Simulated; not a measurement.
# TiOF2: structure and electronic properties, part 2 of 4

Aim: for TiOF2, find the equilibrium cell, compute bands, density of states and charges and locate the band edges and the effective masses.

DFT r2SCAN, scalar-relativistic, plane waves, PAW. The steps go on from the part before.

### Step 4. Changing settings: occupations.method methfessel_paxton, occupations.width 0.1

The input, input.yaml:

```yaml
crystal:
  lattice:
    - [3.9039569846, 0.0, 0.0]
    - [0.0, 3.9039569846, 0.0]
    - [0.0, 0.0, 3.6635549427]
  atoms:
    - { symbol: Ti, position: [0.0, 0.0, 0.0] }
    - { symbol: O, position: [0.0, 0.0, 0.5] }
    - { symbol: F, position: [0.5, 0.0, 0.0] }
    - { symbol: F, position: [0.0, 0.5, 0.0] }
basis:
  ecutwfc: 500
kpoints:
  mp_grid: { grid: [8, 8, 8] }
hamiltonian:
  xc: r2scan
scf:
  occupations: { method: methfessel_paxton, width: 0.1 }
output:
  forces: true
  eigenvalues: true
  stress: true
```

Run with:

```sh
$ dft run input.yaml --threads 1 --pin off --max-ram 2560MiB --backend cpu --events-out ev --progress --plain --runs-dir out
```

Output:

```text
Warning: RAYON_NUM_THREADS=1 ignored (pool sized by the plan → 1); use --threads N
Engine: dft, aarch64-unknown-linux-gnu
Pseudopotentials: kind: paw
Pseudopotential: Ti, paw, valence charge 12, recommended cutoff 500 eV (meta_gga), Ti.paw
Pseudopotential: O, paw, valence charge 6, recommended cutoff 500 eV (meta_gga), O.paw
Pseudopotential: F, paw, valence charge 7, recommended cutoff 500 eV (meta_gga), F.paw
Functional definition: r2SCAN
  parameter k0 = 0.174
  parameter k1 = 0.065
  parameter a1 = 4.9479
  exchange = r2scan_x(k0 = k0, k1 = k1, a1 = a1)
  correlation = r2scan_c
Crystal: 4 atoms, lattice volume = 55.836 Å³
Basis set: ecut = 500 eV, 1405 PW (Γ), exchange–correlation on 120×120×108 points (64 copies of the dense FFT grid, shifted against one another)
Bands: 20, of which v1, the nominal top of the filled ones, is band 16 counted from 1 (15 counted from 0)
Symmetry: 16 space group operations
Space group: P4/mmm (ITA 123), of the structure as read, at distance tolerance 3.8e-5 Å
k-points: 75 of 512
Non-local potential: Ti, projectors of the file, l = 0: 3, l = 1: 2, l = 2: 3, l = 3: 1
Non-local potential: O, projectors of the file, l = 0: 2, l = 1: 2, l = 2: 1
Non-local potential: F, projectors of the file, l = 0: 2, l = 1: 2, l = 2: 1
PAW form: soft (Blöchl's): semilocal exchange-correlation on the pseudo side does not see the compensation charge
PAW frozen core: Ti, regenerated for the run's functional (the file was generated under x = pbe(κ = 0.804, μ = 0.2195149727645171), c = pbe(β = 0.06672455060314922))
PAW frozen core: O, regenerated for the run's functional (the file was generated under x = pbe(κ = 0.804, μ = 0.2195149727645171), c = pbe(β = 0.06672455060314922))
PAW frozen core: F, regenerated for the run's functional (the file was generated under x = pbe(κ = 0.804, μ = 0.2195149727645171), c = pbe(β = 0.06672455060314922))
PAW one-centre angular grid: Ti, 590 points (default); XC on 160 Gauss nodes
PAW one-centre angular grid: O, 302 points (default); XC on 160 Gauss nodes
PAW one-centre angular grid: F, 302 points (default); XC on 160 Gauss nodes
Initial density: superposition of atomic densities (neutral atoms: chi_scale 0, normalization atom), corrected by the library's trained network
Initial wavefunctions: pseudopotential atomic-orbital guess
Functional: x = r2scan, c = r2scan; τ floored in thin density (d = 2e-4 eV/Å³)
SCF iter   1: F=—  HF=-4697.937506 eV  |F-HF|=—  |Δ(HF+E_count)|=         —  Δρ=2.62e-2  dr2=4.57e-1  dr2_τ=2.01e-1  ethr=1.77e-3  ⟨swp⟩=5.4  Hψ=6760  notcnv=0
preconditioner: auto → Resta (q_TF=auto, 2.487 Å⁻¹)  ε∞=4.7  [insulator: Δε(μ)=3.286 eV  Ē_g=12.641 eV  σ=0.100 eV  W_gap=1.00  n_scr=18 (ndim 8)  ℏωp=24.3 eV  f_vac=0.244  D(μ)=-0.00/eV (n_scr^D=0)  ε∞_Penn≈4.7]
SCF iter   2: F=—  HF=-4697.916898 eV  |F-HF|=—  |Δ(HF+E_count)|=   2.06e-2  S|Δr|=    0.00e0  Δρ=1.57e-2  dr2=8.95e-2  dr2_τ=2.86e-2  ethr=1.43e-3  ⟨swp⟩=2.9  Hψ=3386  notcnv=0
SCF iter   3: F=—  HF=-4697.903735 eV  |F-HF|=—  |Δ(HF+E_count)|=   1.32e-2  S|Δr|=    0.00e0  Δρ=3.82e-3  dr2=6.26e-3  dr2_τ=6.31e-4  ethr=2.80e-4  ⟨swp⟩=2.0  Hψ=2550  notcnv=0
SCF iter   4: F=—  HF=-4697.903115 eV  |F-HF|=—  |Δ(HF+E_count)|=   6.19e-4  S|Δr|=    0.00e0  Δρ=1.57e-3  dr2=7.23e-4  dr2_τ=1.63e-4  ethr=1.95e-5  ⟨swp⟩=2.3  Hψ=2038  notcnv=0
SCF iter   5: F=—  HF=-4697.903176 eV  |F-HF|=—  |Δ(HF+E_count)|=   6.08e-5  S|Δr|=    0.00e0  Δρ=3.90e-4  dr2=5.79e-5  dr2_τ=9.86e-6  ethr=2.26e-6  ⟨swp⟩=2.0  Hψ=2244  notcnv=0
SCF iter   6: F=—  HF=-4697.903198 eV  |F-HF|=—  |Δ(HF+E_count)|=   2.20e-5  S|Δr|=    0.00e0  Δρ=1.19e-4  dr2=1.23e-5  dr2_τ=5.44e-7  ethr=1.81e-7  ⟨swp⟩=3.0  Hψ=3053  notcnv=0
SCF iter   7: F=—  HF=-4697.903200 eV  |F-HF|=—  |Δ(HF+E_count)|=   1.76e-6  S|Δr|=    0.00e0  Δρ=3.35e-5  dr2=8.89e-7  dr2_τ=3.49e-8  ethr=3.85e-8  ⟨swp⟩=2.5  Hψ=2278  notcnv=0
SCF iter   8: F=-4697.903200 eV  HF=-4697.903200 eV  |F-HF|=6.03e-9  |Δ(HF+E_count)|=   3.67e-7  S|Δr|=    0.00e0  Δρ=7.64e-6  dr2=5.03e-8  dr2_τ=9.41e-10  ethr=3.13e-10  ⟨swp⟩=4.9  Hψ=5484  notcnv=0
SCF 1 converged in 8 iterations: F = -4697.903200 eV  dr2 = 5.03e-8
SCF converged after 8 iterations
Stability not checked: this state was not tested for a lower state beside it, because cold or Methfessel-Paxton smearing, or corrected tetrahedra, fill the levels in a way that the test cannot read (fill_not_monotonic; see scf.lower_state_search)
Free energy (F): -4697.903200 eV
Harris-Foulkes:  -4697.903200 eV  (|F-HF|=6.03e-9)
Internal energy: -4697.903200 eV  (E = F + TS)
E sigma→0 (E₀):  -4697.903200 eV
Fermi energy:    3.692965 eV
Step filling:    the computed levels leave a gap of 2.5812 eV = 25.8 smearing widths at the electron count; against every level under it full and every level over it empty, smearing changes F+E_penalty+E_count by +1.69e-73 meV and its σ→0 estimate by -1.40e-71 meV
--- Per-component energies (eV) ---
  E_band       = -428.699310
  E_kinetic    = 862.523506
  E_local      = -3188.395712  (includes V_loc(G=0)·N_el)
  E_nonlocal   = 194.060909
  E_hartree    = 1245.694047
  E_xc         = -324.901760
  E_vxc        = -471.353735  (∫ρ·V_xc dr)
  E_paw        = -1619.444733  (= ΣΔE_a)
  E_vpaw       = -350.226456  (= ΣTr[D̂ρ^β])
  E_aug_tail   = 0.003224  (compensation charges beyond the density's cutoff)
  E_vtau       = 33.303819  (kinetic-family band-sum trace: ∫τ·v_τ [+ j·A + Jᵃ·Aᵃ] dr)
  E_ewald      = -1867.094500
  E_core_change = -0.348181  (= ΣΔE_core)
  E_smearing   = 0.000000  (= −TS)
  E_closure    = 0.000000  (closes the sum)
  Σ components = -4697.903200   (vs F -4697.903200, Δ=0.00e0)
--- Forces (eV/Å), atoms counted from 1 ---
  atom   1  Ti     0.00000000     0.00000000     0.00000000
  atom   2  O     -0.00000000     0.00000000     0.00000000
  atom   3  F      0.00000000    -0.00000000    -0.00000000
  atom   4  F      0.00000000    -0.00000000     0.00000000
  max |Σ_I F_I| component: 2.84e-29 eV/Å
--- Stress (GPa, compression-positive) ---
        0.015713       0.000000       0.000000
        0.000000       0.015713       0.000000
        0.000000       0.000000       0.031250
  P = ⅓ Tr σ = 0.0209 GPa (0.209 kbar)
--- Band table (eV; the first three rows and the last of 75) ---
  k-point 0: bands = ["-56.4349", "-31.6739", "-31.6739", "-31.4218", "-21.4076", "-21.1310", "-14.5594", "-2.1463", "-2.1463", "-1.1917", "-0.6576", "-0.6576", "-0.5138", "2.3371", "2.3957", "2.3957", "4.9801", "5.2001", "5.2001", "6.4265"]
  k-point 1: bands = ["-56.4345", "-31.6730", "-31.6730", "-31.4423", "-21.4037", "-21.1293", "-14.4042", "-2.1286", "-2.1286", "-1.2490", "-0.6548", "-0.6548", "-0.5454", "1.5862", "2.0315", "2.0315", "4.9865", "5.6756", "5.6756", "6.4294"]
  k-point 2: bands = ["-56.4334", "-31.6710", "-31.6710", "-31.4913", "-21.3945", "-21.1249", "-14.0067", "-2.0818", "-2.0818", "-1.4004", "-0.6480", "-0.6480", "-0.6207", "0.1639", "1.3942", "1.3942", "5.0021", "6.4359", "6.5928", "6.5928"]
  k-point 74: bands = ["-56.4278", "-31.8082", "-31.8082", "-31.5537", "-20.7102", "-20.7102", "-13.3123", "-3.6651", "-3.6172", "-2.5705", "-2.1137", "-2.1137", "-1.8486", "-0.0211", "2.0617", "2.0617", "6.5658", "7.8803", "7.8803", "9.5151"]
```

Wall time 10 s (1 thread of Arm Neoverse V2, shared host); peak memory 0.48 GiB.

| run | ending | energy change | pressure (GPa) | gap (eV) | force (eV/Å) | cycles | time |
| --- | --- | --- | --- | --- | --- | --- | --- |
| step 3 | converged | 0 | 0.0 | 2.58 | 0.00 | - | 53 s |
| variant | converged | 0.0 meV/atom (σ→0) | 0.0 | 2.58 | 0.00 | 8 | 10 s |

The changed input (smearing) leaves the energy the same to the digits printed.

[end of part 2 of 4]
